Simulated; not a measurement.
Convergence test, Al3Ru2

Method: DFT PBE, scalar-relativistic, plane waves, PAW.

```
CELL_PARAMETERS angstrom
-1.53890 1.53890 7.14310
1.53890 -1.53890 7.14310
1.53890 1.53890 -7.14310
ATOMIC_POSITIONS crystal
Al 0.00000 0.00000 0.00000
Al 0.80618 0.80618 0.00000
Al 0.19382 0.19382 0.00000
Ru 0.60587 0.60587 0.00000
Ru 0.39413 0.39413 0.00000
```

```json
{
 "plane-wave cutoff": "420 eV",
 "occupation rule": "Gaussian smearing, 0.1 eV",
 "spin treatment": "unpolarised"
}
```

The atoms stay fixed while the half-step-shifted k-point mesh is varied. ΔE is the energy extrapolated to zero smearing, less that of the reference run (16×16×16 Γ-centred mesh, Gaussian smearing 0.1 eV). The cell isn't necessarily relaxed at this level. Pressure is positive in compression.

```
shifted mesh  ΔE (meV/atom) P (GPa) largest change of a force component (eV/Å) irreducible points
    10×10×10           3.96     4.03                                       0.020                  99
    12×12×12           1.82     4.02                                       0.057                 159
    14×14×14              ?        ?                                           ?                   ?
```

Fill in the withheld rows.

The withheld rows:

```
shifted mesh  ΔE (meV/atom) P (GPa) largest change of a force component (eV/Å) irreducible points
    14×14×14          -0.48     3.97                                       0.034                 240
```

Cost: 3 runs of about 0.61 core-minutes in all, on Intel Xeon Processor @ 2.70GHz (shared hosts).